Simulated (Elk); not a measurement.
Momentum density of YSe (Fm-3m)

```yaml
crystal:
  lattice:
    - [0.00000, 2.85150, 2.85150]
    - [2.85150, 0.00000, 2.85150]
    - [2.85150, 2.85150, 0.00000]
  atoms:
    - { symbol: Y, position: [0.50000, 0.50000, 0.50000] }
    - { symbol: Se, position: [0.00000, 0.00000, 0.00000] }
```

The conventional cell has a = 5.703 Å, b = 5.703 Å, c = 5.703 Å, α = 90.00°, β = 90.00°, γ = 90.00°. Around Y (atom 1) lie 6 Se at 2.85 Å. Se (atom 2) has 6 Y at 2.85 Å as nearest neighbours.

Level of theory, where no other is named: PBEsol, all-electron APW+lo in Elk 11.2.3 with local patches, scalar-relativistic. k mesh 8×8×8, Fermi-Dirac smearing of 0.027 eV, RKmax 7.5. Cell and positions are as listed in the database, not relaxed.

The momentum density of the 27 electrons in bands (cores left out) is summed up to 8 bohr⁻¹ and integrated over planes: J(p) = ∬ ρ(p) d²p⊥, in electrons a cell per bohr⁻¹, impulse approximation, no correlation correction.

(1) What are the directional profiles (Cartesian directions)?

(2) How many electrons have |p| along the first direction under 4 bohr⁻¹?

## Answers

(1) 

| p (bohr⁻¹) | J[100] | J[110] | J[111] |
| --- | --- | --- | --- |
| 0.00 | 9.767 | 9.806 | 9.906 |
| 0.25 | 9.283 | 9.341 | 9.368 |
| 0.50 | 8.293 | 8.315 | 8.154 |
| 0.75 | 6.223 | 6.291 | 6.404 |
| 1.00 | 4.333 | 4.117 | 4.000 |
| 1.25 | 2.747 | 2.725 | 2.733 |
| 1.50 | 1.966 | 2.046 | 2.083 |
| 1.75 | 1.627 | 1.648 | 1.630 |
| 2.00 | 1.367 | 1.373 | 1.368 |
| 2.25 | 1.212 | 1.196 | 1.200 |
| 2.50 | 1.071 | 1.074 | 1.073 |
| 2.75 | 0.972 | 0.966 | 0.967 |
| 3.00 | 0.876 | 0.876 | 0.875 |
| 3.25 | 0.792 | 0.791 | 0.790 |
| 3.50 | 0.711 | 0.705 | 0.707 |
| 3.75 | 0.620 | 0.627 | 0.627 |
| 4.00 | 0.547 | 0.552 | 0.551 |

(2) Twice the area under J[100] is 23.63 (the cutoff trims the planes, and the coarse grid in p adds an error of a per cent or so) of 27; the rest lies at higher momentum, in the tails that orthogonality to the cores and any tightly bound shells give, or beyond the cutoff.

Keep in mind: this read-out of Elk was held against a second program or published values on a few crystals only; momentum cutoff trims the tails of tight shells; anisotropy of a metal carries mesh noise.

The Elk run behind this (2 atoms in its input, one SCF iteration) needed 74 s of wall time on one thread of Arm Neoverse V1. Command: `OMP_NUM_THREADS=1 elk`. The host was shared, so the time is rough.
